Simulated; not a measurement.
The system is SbAs.

```
Sb As
1.0
     2.03271    1.17359    3.71659
    -2.03271    1.17359    3.71659
     0.00000   -2.34718    3.71659
Sb As
1 1
Direct
  0.77090 0.77090 0.77090
  0.22910 0.22910 0.22910
```

The cell is a database's computed one.

Program: an electronic-structure code. Alike in all runs: cell as given. Hardware: 1 thread of Intel(R) Xeon(R) Processor @ 2.70GHz, with other jobs on the host.

Order these runs on this cell by their wall time, lowest first.
A. task band structure; level LDA; potentials or basis all-electron LAPW, relativistic spinors; spin SOC, no magnetisation; k mesh 6 × 6 × 6; cutoff (eV) 251; smearing fermi-dirac 0.05 eV; basis error allowed 0.001 eV/atom; mesh quality coarse
B. task single point; level PBE; potentials or basis all-electron LAPW, scalar-relativistic; spin off; k mesh 3 × 3 × 3; cutoff (eV) 231; smearing fermi-dirac 0.04 eV; basis error allowed 0.002 eV/atom; mesh quality coarse
C. task single point; level PBE; potentials or basis all-electron LAPW, scalar-relativistic; spin off; k mesh 8 × 8 × 8; cutoff (eV) 251; smearing gaussian 0.027 eV; basis error allowed 0.001 eV/atom; mesh quality not flagged

B (5.5 s), C (27 s), A (110 s).

Caveats: some runs use coarse meshes; the k mesh is thin for a metal, which can move the energy by tens of meV per atom (some runs).
